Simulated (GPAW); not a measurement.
Input of a GPAW 26.7.0 run:

Contents of run.py:

```python
from ase import Atoms
from ase.dft.bandgap import bandgap
from ase.io import write
from ase.units import GPa
from gpaw import GPAW, PW, setup_paths

setup_paths.insert(0, '.')

atoms = Atoms(['Bi', 'Tl', 'Te', 'Te'],
              cell=[[2.2633308437, 1.3067346719, 7.7058774315],
                    [-2.2633308437, 1.3067346719, 7.7058774315],
                    [0.0, -2.6134693437, 7.7058774315]],
              scaled_positions=[[0.5, 0.5, 0.5],
                                [0.0, 0.0, 0.0],
                                [0.25, 0.25, 0.25],
                                [0.75, 0.75, 0.75]],
              pbc=True)

calc = GPAW(mode=PW(450),
            xc='PBEsol',
            kpts={'size': (6, 6, 6), 'gamma': True},
            occupations={'name': 'fermi-dirac', 'width': 0.05},
            nbands=33,
            maxiter=120,
            txt='gpaw.txt')
atoms.calc = calc
energy = atoms.get_potential_energy()
forces = atoms.get_forces()
stress = atoms.get_stress()
calc.write('gs.gpw')
write('result.traj', atoms)
print(f'Energy: {energy:.6f} eV')
print('Forces (eV/A):')
print(forces.round(4))
print('Stress (GPa):', (stress / GPa).round(3))
print('Fermi level:', round(calc.get_fermi_level(), 4), 'eV')
print(f'Gap: {bandgap(calc)[0]:.4f} eV, direct: {bandgap(calc, direct=True)[0]:.4f} eV')
```

Potentials or basis: PAW data sets generated in the run's folder for this functional, pw.

The run is started by

```console
$ gpaw-setup -f PBEsol Bi Te Tl
$ OMP_NUM_THREADS=1 python run.py
```

**Question.** What does it give for the band gap on the k mesh?

**Answer.** 0.10 eV, indirect (least direct gap 0.23 eV).

**Question.** Predict the pressure.

**Answer.** -2.5 GPa.

Stress tensor (GPa, compression positive):
```
-2.21  0.00  0.00
 0.00 -2.21  0.00
 0.00  0.00 -3.15
```

Caveat: the cutoff is short for stress and forces, so pressures can be off by a GPa or more; spin-orbit coupling is left out, which as a rule narrows the gap of such compounds by several tenths of an eV; the cell's inner coordinates are idealised or old, which leaves forces on the atoms; the program warned that so skewed a cell can give wrong results. A k mesh can miss the band edges.

The PBEsol single point behind this (4 atoms in its input) took 2.4 min (wall time) on one thread of Arm Neoverse V1. The host was shared with other jobs, which can slow a run.
